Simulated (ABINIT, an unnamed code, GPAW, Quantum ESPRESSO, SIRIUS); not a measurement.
## AlPt: programs and potentials compared

```xyz
2
Lattice="3.0915 0.0000 0.0000 0.0000 3.0915 0.0000 0.0000 0.0000 3.0915" Properties=species:S:1:pos:R:3 pbc="T T T"
Pt    1.5652    1.6067    1.5169
Al   -0.0030   -0.0163    0.0119
```

The cell comes from a database or a generator and needn't be the stable form of this composition.

Atoms were shifted at random by some hundredths of an Å from the given cell, which wasn't relaxed again for these runs.

Alike in all runs: task single point; functional PBEsol; k mesh 9 × 9 × 9; occupations fermi-dirac, width 0.05 eV; no spin polarisation; no spin-orbit coupling. Pressure is positive in compression and, in plane waves, holds the error of the finite cutoff.

```csv
program and potentials,plane-wave cutoff (eV),notes,pressure (GPa),largest force (eV/Å),energy over the undisturbed cell (meV/atom)
"SIRIUS, PseudoDojo 0.4.1 PBEsol standard (scalar relativistic)",1152,10.5 valence electrons an atom on average,-5.46,0.339,-
"Quantum ESPRESSO, GBRV 1.5 PBEsol",612,9.5 valence electrons an atom on average,-5.73,0.329,7.30
"ABINIT, PseudoDojo NC SR PBEsol v0.4.1 standard",1143,10.5 valence electrons an atom on average,-5.46,0.339,7.53
"unnamed code, all-electron LAPW, scalar-relativistic",-,-,-5.21,0.328,-
"GPAW, PAW data sets generated for this functional",600,9.5 valence electrons an atom on average,-4.70,0.339,7.54
```

Force on atom 2 (Al), eV/Å:

```
                                        program and potentials      x      y       z
SIRIUS, PseudoDojo 0.4.1 PBEsol standard (scalar relativistic)  0.086  0.288  -0.155
                             Quantum ESPRESSO, GBRV 1.5 PBEsol  0.084  0.280  -0.151
               ABINIT, PseudoDojo NC SR PBEsol v0.4.1 standard  0.086  0.288  -0.155
               unnamed, all-electron LAPW, scalar-relativistic  0.083  0.279  -0.151
             GPAW, PAW data sets generated for this functional  0.086  0.289  -0.156
```

The pressure spans -5.73 (Quantum ESPRESSO, GBRV 1.5 PBEsol) to -4.70 GPa (GPAW, PAW data sets generated for this functional), with all-electron results at -5.21.

The functional is the same throughout but for its coding, so the spread measures potentials, basis and numerics; runs on potential files found faulty are left out.

The force on Al opposes its displacement relative to Pt in every run, with nearly the same stiffness along all three axes, as expected for a small shift from a cubic site. The positive energies, where given, fit this restoring response. It probably reflects short-range repulsion together with Pt d-Al sp bonding, which resist moving Al off the centre of its Pt cage. The negative pressures mean that the cell is stretched and would tend to contract.

SIRIUS and ABINIT, with matching potentials, agree in every printed force component and in pressure, so the choice of program matters little there. GBRV comes closest to the all-electron force, yet PseudoDojo comes closest in pressure: accuracy for internal displacements doesn't guarantee accuracy for volume changes. Nor does valence count alone explain the pressure spread, since GBRV and GPAW share 9.5 electrons an atom but lie at opposite ends. The restoring forces support stability only against this relative shift of the two sublattices, not against distortions that enlarge the cell.

Wall time of the runs with 2 atoms in the input: PBEsol single point in the unnamed code, 2.5 min on one thread. They ran on various AMD EPYC, Arm Neoverse and Intel Xeon processors. The hosts were shared with other jobs. The unnamed code was a development build. The version of Quantum ESPRESSO was 7.5.
